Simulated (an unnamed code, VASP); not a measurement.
# Al36N35 (V_N) in two plane-wave programs

One calculation is typed for both programs; each brings its own data sets. How far apart do they land? The cell is taken from a series of runs on this material, whose earlier steps may have relaxed, scaled, displaced or heated it; both programs get it as it stands.

Method: plane waves, with VASP 6.6.1 beside it; r2SCAN, in the unnamed code.

## Step 1: The starting structure

The cell holds 71 atoms: 36 Al and 35 N. Its edges and angles: a = 9.180 Å, b = 9.180 Å, c = 9.807 Å, α = 90.0°, β = 90.0°, γ = 120.0°. It derives from AlN (AlN (P6_3mc)). Nearest the centre at fractional (0.556, 0.444, 0.440): Al18 at 1.72 Å, Al14 at 1.74 Å, Al30 at 1.74 Å, Al17 at 1.80 Å, N53 at 2.97 Å, Al19 at 2.98 Å, N49 at 3.02 Å, N64 at 3.02 Å.

As a file:

```cif
data_structure
_symmetry_space_group_name_H-M 'P 1'
_symmetry_Int_Tables_number 1
_cell_length_a 9.1798
_cell_length_b 9.1798
_cell_length_c 9.8071
_cell_angle_alpha 90.000
_cell_angle_beta 90.000
_cell_angle_gamma 120.000
_cell_volume 715.71
loop_
_atom_site_label
_atom_site_type_symbol
_atom_site_fract_x
_atom_site_fract_y
_atom_site_fract_z
_atom_site_occupancy
Al1 Al 0.22373 0.11076 0.24983 1
Al2 Al 0.11386 0.22370 0.49956 1
Al3 Al 0.22320 0.11133 0.74852 1
Al4 Al 0.11182 0.22176 0.00044 1
Al5 Al 0.22555 0.44402 0.25193 1
Al6 Al 0.11141 0.55580 0.50001 1
Al7 Al 0.22193 0.44473 0.75117 1
Al8 Al 0.11168 0.55492 0.00114 1
Al9 Al 0.22332 0.77745 0.25041 1
Al10 Al 0.11244 0.88835 0.50016 1
Al11 Al 0.22312 0.77756 0.75009 1
Al12 Al 0.11203 0.88870 0.99920 1
Al13 Al 0.55572 0.11160 0.25109 1
Al14 Al 0.44294 0.23630 0.49501 1
Al15 Al 0.55599 0.11140 0.74833 1
Al16 Al 0.44565 0.22233 0.99663 1
Al17 Al 0.56101 0.44018 0.25696 1
Al18 Al 0.45518 0.54599 0.50362 1
Al19 Al 0.55513 0.44545 0.74383 1
Al20 Al 0.44670 0.55400 0.00031 1
Al21 Al 0.55676 0.77527 0.25189 1
Al22 Al 0.44491 0.88930 0.50009 1
Al23 Al 0.55595 0.77867 0.75122 1
Al24 Al 0.44579 0.88904 0.00114 1
Al25 Al 0.88970 0.11103 0.25127 1
Al26 Al 0.77666 0.22410 0.49952 1
Al27 Al 0.88947 0.11117 0.74936 1
Al28 Al 0.77854 0.22218 0.00000 1
Al29 Al 0.88918 0.44502 0.25105 1
Al30 Al 0.76403 0.55782 0.49473 1
Al31 Al 0.88922 0.44469 0.74822 1
Al32 Al 0.77844 0.55509 0.99648 1
Al33 Al 0.89003 0.77702 0.24981 1
Al34 Al 0.77700 0.88680 0.49952 1
Al35 Al 0.88927 0.77739 0.74840 1
Al36 Al 0.77900 0.88888 0.00042 1
N37 N 0.21787 0.10688 0.43951 1
N38 N 0.11191 0.22149 0.19098 1
N39 N 0.22214 0.11092 0.93930 1
N40 N 0.11168 0.22237 0.69098 1
N41 N 0.22518 0.44676 0.44175 1
N42 N 0.11293 0.55441 0.19190 1
N43 N 0.22274 0.44416 0.94259 1
N44 N 0.11155 0.55549 0.69091 1
N45 N 0.22297 0.77780 0.44081 1
N46 N 0.11267 0.88815 0.18936 1
N47 N 0.22332 0.77742 0.94106 1
N48 N 0.11220 0.88847 0.69101 1
N49 N 0.55343 0.11430 0.44200 1
N50 N 0.44422 0.21876 0.18579 1
N51 N 0.55683 0.11049 0.93950 1
N52 N 0.44474 0.22071 0.69010 1
N53 N 0.44828 0.55249 0.19265 1
N54 N 0.55660 0.44411 0.93712 1
N55 N 0.44235 0.55823 0.69655 1
N56 N 0.55399 0.77585 0.44166 1
N57 N 0.44633 0.88788 0.19184 1
N58 N 0.55657 0.77799 0.94263 1
N59 N 0.44524 0.88909 0.69098 1
N60 N 0.88838 0.11240 0.44184 1
N61 N 0.77872 0.22196 0.19099 1
N62 N 0.88953 0.11118 0.94064 1
N63 N 0.77862 0.22206 0.69040 1
N64 N 0.88640 0.44730 0.44189 1
N65 N 0.78226 0.55663 0.18557 1
N66 N 0.89027 0.44387 0.93941 1
N67 N 0.77977 0.55581 0.68998 1
N68 N 0.89408 0.78307 0.43945 1
N69 N 0.77930 0.88884 0.19096 1
N70 N 0.88985 0.77861 0.93920 1
N71 N 0.77825 0.88895 0.69095 1
```

## Step 2: unnamed code: single point, r2SCAN

The unnamed code runs on its PAW soft_1 files.

With cell and atoms fixed, the geometry can't cause a difference; cores, projectors, grids and the points listed under the comparison can.

input.yaml

```yaml
crystal:
  checkpoint: "../qm1_M2.relax.run"
  host: checkpoint
basis:
  ecutwfc: 500
  xc_grid: 2
hamiltonian:
  xc: r2scan
  pseudopotentials: { kind: paw, paw: { folder: soft_1 } }
kpoints:
  mp_grid: { grid: [2, 2, 2], shift: [0.5, 0.5, 0.5] }
scf:
  occupations: { method: fermi_dirac, width: 0.01 }
  max_iter: 100
output:
  forces: true
  eigenvalues: true
  charged_corrections: { defect_position: [0.555556, 0.444444, 0.440398] }
checkpoint:
  read: "../qm1_M2.relax.run"
  write: "../qm1_M2.point_neutral.run"
  compress: false
  write_wavefunctions: false
  write_every: 100000
magnetization:
  spin_polarized: true
  initial_magnetization: 1
  spin_locking: { lock_magnetization: hard }
```

The run is started by

```
> dft run input.yaml --threads 4 --pin off --max-ram 7536MiB --backend cpu --events-out ev --progress --plain --runs-dir out
```

Numbers of over 12 decimals in the logs are rounded to 6 here.

What it wrote:

```text
Warning: This run holds its total moment fixed (magnetization.spin_locking.lock_magnetization: hard) and mixes its density by anderson or broyden (scf.mixing.algorithm, typed or taken by auto). Slabs with a fixed moment have converged under broyden above another state at the same moment, at the default mixing steps and at smaller ones, and under scf.lower_state_search: standard, light or off a state that such a mixer [...]
checkpoint.read: neither the saved density nor the saved orbitals are used: the state is of another total charge, and does not settle where this run's electrons and spins go. The run starts from its atoms. Which states do: the manual's quickstart, A charge series.
crystal.checkpoint: the structure is that of <dir>, a `relax` run, at its step 21: its result, under r2scan at a charge of -1 e; 71 atoms read, 0 with a starting moment; this deck's charge is 0 e; no density is read with it (checkpoint.read); crystal.structure_sha256 for this input is
Engine: dft, aarch64-unknown-linux-gnu
Pseudopotentials: kind: paw
Pseudopotential: Al, paw, valence charge 3, recommended cutoff 500 eV (meta_gga), soft_1/Al.paw
Pseudopotential: N, paw, valence charge 5, recommended cutoff 500 eV (meta_gga), soft_1/N.paw
Functional definition: r2SCAN
  parameter k0 = 0.174
  parameter k1 = 0.065
  parameter a1 = 4.9479
  exchange = r2scan_x(k0 = k0, k1 = k1, a1 = a1)
  correlation = r2scan_c
Crystal: 71 atoms, lattice volume = 715.709 Å³
Basis set: ecut = 500 eV, 18143 PW (Γ), exchange–correlation on 144×144×144 points (8 copies of the dense FFT grid, shifted against one another)
Bands: 213, of which v1, the nominal top of the filled ones, is band 142 counted from 1 (141 counted from 0)
Symmetry: 1 space group operations
Space group: P1 (ITA 1), of the structure as read, at distance tolerance 8.9e-5 Å
Magnetic group: BNS 1.1 (UNI 1), of the structure as read, at distance tolerance 8.9e-5 Å
k-points: 4 of 8 (time reversal used)
Non-local potential: Al, projectors of the file, l = 0: 2, l = 1: 2, l = 2: 1
Non-local potential: N, projectors of the file, l = 0: 2, l = 1: 2, l = 2: 1
PAW form: soft (Blöchl's): semilocal exchange-correlation on the pseudo side does not see the compensation charge
PAW frozen core: Al, regenerated for the run's functional (the file was generated under x = pbe(κ = 0.804, μ = 0.219515), c = pbe(β = 0.066725))
PAW frozen core: N, regenerated for the run's functional (the file was generated under x = pbe(κ = 0.804, μ = 0.219515), c = pbe(β = 0.066725))
PAW one-centre angular grid: Al, 302 points (default); XC on 160 Gauss nodes
PAW one-centre angular grid: N, 302 points (default); XC on 160 Gauss nodes
Initial density: superposition of atomic densities (chi_scale 0.1, normalization cell, long waves kept (reshape's long-wave potential 0.24 eV rms))
Starting moments: Σ|m| = 1 μB on 71 of 71 sites
Initial wavefunctions: pseudopotential atomic-orbital guess
Functional: x = r2scan, c = r2scan; τ floored in thin density (d = 2e-4 eV/Å³)
SCF iter   1: F=—  HF=-33069.802709 eV  |F-HF|=—  |Δ(HF+E_count)|=         —  Δρ=7.02e-2 (↑6.95e-2 ↓7.02e-2)  dr2=1.68e2  dr2_τ=5.10e0  dr2_m=4.36e-2  M=1.000 μB ∫|m|=1.004 μB  β_m=1.20  ethr=3.10e-3  ⟨swp⟩=6.0  Hψ=6932  notcnv=0  defer=288
preconditioner: auto → Resta (q_TF=auto, 2.337 Å⁻¹)  ε∞=3.3  [insulator: Δε(μ)=0.034 eV  Ē_g=15.410 eV  σ=0.010 eV  W_gap=0.70  n_scr=144 (ndim 8)  ℏωp=23.3 eV  f_vac=0.000  D(μ)=12.05/eV (n_scr^D=70)  ε∞_Penn≈3.3]
spin=Collinear: Resta preconditioning applied to the charge; magnetization (m = ρ↑ − ρ↓) channel mixes plain (no charge-response kernel on spin).
SCF iter   2: F=—  HF=-33036.571900 eV  |F-HF|=—  |Δ(HF+E_count)|=    3.32e1  Δρ=3.63e-2 (↑3.63e-2 ↓3.61e-2)  dr2=4.56e1  dr2_τ=3.83e-1  dr2_m=5.28e-3  M=1.000 μB ∫|m|=1.091 μB  β_m=1.20  ethr=3.10e-3  ⟨swp⟩=3.0  Hψ=3180  notcnv=0  defer=526  κ⁻¹=1.0e0(r=1)
SCF iter   3: F=—  HF=-33031.743503 eV  |F-HF|=—  |Δ(HF+E_count)|=    4.83e0  Δρ=1.79e-2 (↑1.79e-2 ↓1.79e-2)  dr2=5.77e0  dr2_τ=6.01e-2  dr2_m=8.98e-4  M=1.000 μB ∫|m|=1.191 μB  β_m=1.20  ethr=3.10e-3  ⟨swp⟩=3.5  Hψ=3257  notcnv=0  defer=522  κ⁻¹=6.1e-2(r=2)
SCF iter   4: F=—  HF=-33032.358926 eV  |F-HF|=—  |Δ(HF+E_count)|=   6.15e-1  Δρ=1.20e-2 (↑1.20e-2 ↓1.20e-2)  dr2=2.07e0  dr2_τ=3.03e-2  dr2_m=3.77e-4  M=1.000 μB ∫|m|=1.193 μB  β_m=1.20  ethr=2.04e-3  ⟨swp⟩=2.0  Hψ=1816  notcnv=0  defer=522  κ⁻¹=5.9e-3(r=3)
[...]
atom  58  N     -0.29865021     0.03697291     0.04602330
  atom  59  N     -0.27617146    -0.08610892     0.46754252
  atom  60  Al     0.33627497    -0.27149979     0.10605799
  atom  61  Al    -0.00807545     0.03978804    -0.09155388
  atom  62  N     -0.08736276     0.06871931    -0.05271172
  atom  63  N     -0.89256359    -0.00109348    -0.92098529
  atom  64  Al     0.07679082     0.14621459    -0.57046021
  atom  65  Al    -0.15100795     0.91121236     0.13590674
  atom  66  N     -0.83410652    -0.83760176     0.15376599
  atom  67  N     -0.02774745    -0.09388807     0.23988317
  atom  68  Al     0.03826856     0.34340329     0.27016937
  atom  69  Al    -0.04150310     0.06177828    -0.08344896
  atom  70  N      0.06869820    -0.13642231    -0.02138144
  atom  71  N     -0.00774181    -0.22642960    -0.22983436
  max |Σ_I F_I| component: 1.17e-1 eV/Å
--- Band table (eV; the first three rows and the last of 8) ---
  k-point 0 ↑: bands = [... 138 lower, 6.9531, 7.0107, 7.0979, 10.2311, 10.5465, 11.5661, 12.9750, 13.4194, ... 67 higher]
  k-point 1 ↑: bands = [... 138 lower, 6.9489, 7.0100, 7.1044, 10.2275, 10.5510, 11.5648, 12.9792, 13.4154, ... 67 higher]
  k-point 2 ↑: bands = [... 138 lower, 6.8905, 7.0769, 7.1352, 10.3008, 10.8268, 11.5118, 13.0798, 13.2103, ... 67 higher]
  k-point 3 ↓: bands = [... 138 lower, 6.9175, 7.0842, 7.1410, 10.9516, 11.5742, 11.8366, 13.2961, 13.4278, ... 67 higher]
```

The job ended after 3.8 min (4 threads of Arm Neoverse V1, shared host; peak memory 4.2 GiB).

Reading the cycles: dr2 is the Hartree energy of the density residual (eV), the measure of convergence; HF is the Harris–Foulkes estimate of the energy, which meets the free energy F at convergence.

## Step 3: VASP: single point, r2SCAN

The same cell, functional, mesh and smearing now go to VASP, with its own data sets.

Lines of VASP's logs that name or quote its potential files are left out.

INCAR

```
SYSTEM = Al36N35
PREC = Accurate
ENCUT = 580
EDIFF = 1E-06
NELM = 200
ISMEAR = -1
SIGMA = 0.01
LREAL = Auto
ALGO = Normal
METAGGA = R2SCAN
LASPH = .TRUE.
NBANDS = 192
ISPIN = 2
MAGMOM = 0 -0 0 0 0 0 0 0 0 0 0 0 -0 0.02 0 0 0.03 0.03 0 0 0 0 0 0 0 0 0 0 -0 0.01 0 0 -0 0 0 0 0.01 0 0 0 0.02 0 0 0 0 0 0 0 0 0.01 0 0.03 0.01 -0 0.04 -0 -0 0 0 0 0 0 0 0.02 0.05 0 0 0.01 0 0 0
LORBIT = 11
LWAVE = .FALSE.
LCHARG = .FALSE.
ISIF = 2
ISYM = 0
NUPDOWN = 1
GGA_COMPAT = .FALSE.
LMIXTAU = .TRUE.
KPAR = 4
```

POSCAR

```
Al36N35
1.0
    9.1797720529      0.0000000847      0.0000000000
   -4.5898860998      7.9499157564      0.0000000000
    0.0000000000      0.0000000000      9.8071305533
Al N
36 35
Direct
    0.2237277198      0.1107554357      0.2498285048
    0.1138559491      0.2236954074      0.4995639342
    0.2232004967      0.1113343232      0.7485181700
    0.1118225449      0.2217567885      0.0004351202
    0.2255532904      0.4440214074      0.2519305326
    0.1114098197      0.5557956663      0.5000128053
    0.2219342790      0.4447299228      0.7511736673
    0.1116804303      0.5549188367      0.0011418836
    0.2233167351      0.7774501396      0.2504138303
    0.1124428168      0.8883502976      0.5001592566
    0.2231198308      0.7775591071      0.7500865853
    0.1120282481      0.8886962781      0.9992023560
    0.5557192223      0.1115986335      0.2510906532
    0.4429386693      0.2363028938      0.4950113438
    0.5559919845      0.1114044272      0.7483314432
    0.4456472811      0.2223339585      0.9966334018
    0.5610088896      0.4401764636      0.2569593488
    0.4551795146      0.5459865325      0.5036238259
    0.5551272722      0.4454500622      0.7438326954
    0.4466979520      0.5540022539      0.0003052467
    0.5567560158      0.7752688943      0.2518909908
    0.4449140962      0.8893037935      0.5000866860
    0.5559480914      0.7786719497      0.7512183464
    0.4457915044      0.8890446084      0.0011413152
    0.8897023545      0.1110261905      0.2512704351
    0.7766644165      0.2241045114      0.4995237047
    0.8894748804      0.1111727280      0.7493571824
    0.7785448348      0.2221847213      0.9999952302
    0.8891797810      0.4450215877      0.2510484562
    0.7640260911      0.5578229586      0.4947252992
    0.8892166479      0.4446942035      0.7482156192
    0.7784415064      0.5550871937      0.9964834622
    0.8900316261      0.7770175369      0.2498148398
    0.7770037544      0.8867998633      0.4995185632
    0.8892675333      0.7773888652      0.7483976864
    0.7789986184      0.8888805163      0.0004202945
    0.2178692043      0.1068768409      0.4395136512
    0.1119088774      0.2214879472      0.1909836184
    0.2221372896      0.1109233331      0.9393049705
    0.1116804461      0.2223673899      0.6909803865
    0.2251792426      0.4467566147      0.4417463033
    0.1129334062      0.5544085166      0.1919006126
    0.2227410117      0.4441580188      0.9425947017
    0.1115496849      0.5554856946      0.6909069349
    0.2229743750      0.7777997496      0.4408140550
    0.1126718288      0.8881506334      0.1893594183
    0.2233200137      0.7774158274      0.9410640101
    0.1121974588      0.8884664243      0.6910087301
    0.5534271566      0.1143020028      0.4420022646
    0.4442168777      0.2187594246      0.1857928619
    0.5568290884      0.1104862595      0.9394975868
    0.4447415685      0.2207054600      0.6900970301
    0.4482769431      0.5524941007      0.1926523771
    0.5566041926      0.4441065661      0.9371210469
    0.4423498473      0.5582342097      0.6965503950
    0.5539888807      0.7758487172      0.4416647266
    0.4463303982      0.8878758482      0.1918421844
    0.5565726463      0.7779870933      0.9426336640
    0.4452385396      0.8890901582      0.6909822057
    0.8883816652      0.1124045383      0.4418350600
    0.7787236944      0.2219562489      0.1909905575
    0.8895282748      0.1111811591      0.9406381870
    0.7786157587      0.2220570330      0.6904048964
    0.8864021758      0.4473001618      0.4418948140
    0.7822591493      0.5566329790      0.1855653896
    0.8902674432      0.4438695986      0.9394096910
    0.7797724206      0.5558070290      0.6899833678
    0.8940805903      0.7830749199      0.4394463997
    0.7793041538      0.8888396445      0.1909550050
    0.8898460208      0.7786117629      0.9392024396
    0.7782461646      0.8889527658      0.6909535258
```

KPOINTS

```
Points of the shifted mesh
8
Reciprocal
 0.2500000000  0.2500000000  0.2500000000 1
 0.2500000000  0.2500000000  0.7500000000 1
 0.2500000000  0.7500000000  0.2500000000 1
 0.2500000000  0.7500000000  0.7500000000 1
 0.7500000000  0.2500000000  0.2500000000 1
 0.7500000000  0.2500000000  0.7500000000 1
 0.7500000000  0.7500000000  0.2500000000 1
 0.7500000000  0.7500000000  0.7500000000 1
```

PAW data sets: Al and N (PBE family, release 64).

The run is started by

```
> mpirun -np 8 vasp_std
```

What it wrote:

```text
[banner, memory and clock lines left out]
running    8 mpi-ranks, on    1 nodes
[...]
|                                                                             |
|           W    W    AA    RRRRR   N    N  II  N    N   GGGG   !!!           |
|           W    W   A  A   R    R  NN   N  II  NN   N  G    G  !!!           |
|           W    W  A    A  R    R  N N  N  II  N N  N  G       !!!           |
|           W WW W  AAAAAA  RRRRR   N  N N  II  N  N N  G  GGG   !            |
|           WW  WW  A    A  R   R   N   NN  II  N   NN  G    G                |
|           W    W  A    A  R    R  N    N  II  N    N   GGGG   !!!           |
|                                                                             |
|     For optimal performance we recommend to set                             |
|       NCORE = 2 up to number-of-cores-per-socket                            |
|     NCORE specifies how many cores store one orbital (NPAR=cpu/NCORE).      |
|     This setting can greatly improve the performance of VASP for DFT.       |
[...]
|                                                                             |
|     You enforced a specific xc type in the INCAR file but a different       |
|     [... a line on the potential file left out ...]
|     I HOPE YOU KNOW WHAT YOU ARE DOING!                                     |
|                                                                             |

 LDA part: xc-table for (None), standard interpolation
 POSCAR, INCAR and KPOINTS ok, starting setup
[...]
entering main loop
       N       E                     dE             d eps       ncg     rms          rms(c)
DAV:   1     0.115294373576E+04    0.11529E+04   -0.14612E+05  6144   0.151E+03
DAV:   2    -0.684645530228E+03   -0.18376E+04   -0.17582E+04  7640   0.304E+02
DAV:   3    -0.827262969165E+03   -0.14262E+03   -0.14148E+03  7400   0.919E+01
DAV:   4    -0.829466129062E+03   -0.22032E+01   -0.21944E+01  7360   0.120E+01
[...]
DAV:  24    -0.674872666692E+03   -0.29499E-04   -0.74194E-05  6976   0.147E-02    0.902E-03
DAV:  25    -0.674872672792E+03   -0.60998E-05   -0.50373E-05  7144   0.139E-02    0.939E-03
DAV:  26    -0.674872672885E+03   -0.93260E-07   -0.88582E-06  6992   0.664E-03
   1 F= -.67487267E+03 E0= -.67487267E+03  d E =-.623067E-06  mag=     1.0000
```

Parts of OUTCAR (step 3):

```text
  FREE ENERGIE OF THE ION-ELECTRON SYSTEM (eV)
  ---------------------------------------------------
  free  energy   TOTEN  =      -674.8726728851 eV

  energy  without entropy=     -674.8726722620  energy(sigma->0) =     -674.87267257

 magnetization (x)
# of ion       s       p       d       tot
------------------------------------------
    1       -0.000   0.000   0.000   0.000
    2       -0.000  -0.000   0.000  -0.001
    3       -0.000   0.000   0.000   0.000
    4        0.000   0.000   0.000   0.000
    5       -0.000   0.000   0.000  -0.000
    6        0.002   0.002   0.000   0.004
    7        0.000   0.001   0.000   0.001
    8        0.000   0.000   0.000   0.000
    9        0.000   0.000   0.000   0.000
   10        0.002   0.002   0.000   0.003
   11        0.000  -0.000   0.000   0.000
   12        0.000   0.000   0.000   0.000
   13       -0.000  -0.000   0.000  -0.000
[...]
--------------------------------------------------
tot          0.106   0.274   0.000   0.380
```

The run ends at a pressure of 9.33 GPa, with forces up to 2.3 eV/Å.

## Step 4: Differences

Known differences besides the potentials themselves: VASP starts from the moments at which the unnamed code ended; VASP keeps PBE cores, the unnamed code makes them for the functional; the cutoff is 500 eV in the unnamed code and 580 eV in VASP (PREC = Accurate, projectors in real space); site moments are counted in spheres of each program's own size. Total energies have different zeros and are not compared.

Both answers:

```
                             quantity  unnamed  VASP  difference
total moment, fixed by the input (μB)    1.00  1.00        0.00
                  moment on Al17 (μB)    0.03  0.07       -0.04
```

Forces on 7 of the 71 atoms, those with the largest forces and the largest differences (eV/Å; atoms numbered as in POSCAR):

| atom | unnamed code x, y, z | VASP x, y, z |
| --- | --- | --- |
| Al14 | 0.431, -1.076, 1.213 | 0.456, -1.076, 1.208 |
| Al17 | 0.320, 0.730, -1.719 | 0.324, 0.710, -1.730 |
| Al18 | -2.218, 0.276, 0.307 | -2.226, 0.302, 0.323 |
| Al30 | 1.964, -0.329, -0.037 | 1.959, -0.342, -0.013 |
| N50 | -0.143, 0.544, 1.245 | -0.148, 0.534, 1.242 |
| N67 | -0.893, -0.001, -0.921 | -0.890, -0.001, -0.911 |
| N68 | -0.834, -0.838, 0.154 | -0.848, -0.846, 0.141 |

The forces differ by 6.0 meV/Å r.m.s., which is 1.6 % of the r.m.s. force of 0.383 eV/Å (both taken over all components).

## Step 5: Summary of results

| Item | Value |
| --- | --- |
| r.m.s. force difference (single point, r2SCAN) | 1.6 % of the r.m.s. force |

**Reading.** The r.m.s. force difference is 1.6 % of the r.m.s. force (single point, r2SCAN), within the 3 % picked in this series as the mark of a large difference. How closely two codes agree says nothing of how well the functional describes the real material.

[Lines on the potential files, build, host, timing and source positions are cut from VASP's logs without a mark.]

[Logs are printed without paths, hosts, clocks, repeated set-up lines and the standing remarks that a program may print on its own settings, such as how far it seeks lower states.]

[Hosts, paths, dates, database ids (printed as entryN), source tags and the programs' standing remarks are cut or masked in the printed files.]

[VASP runs that did not converge can be left out without a line of their own.]
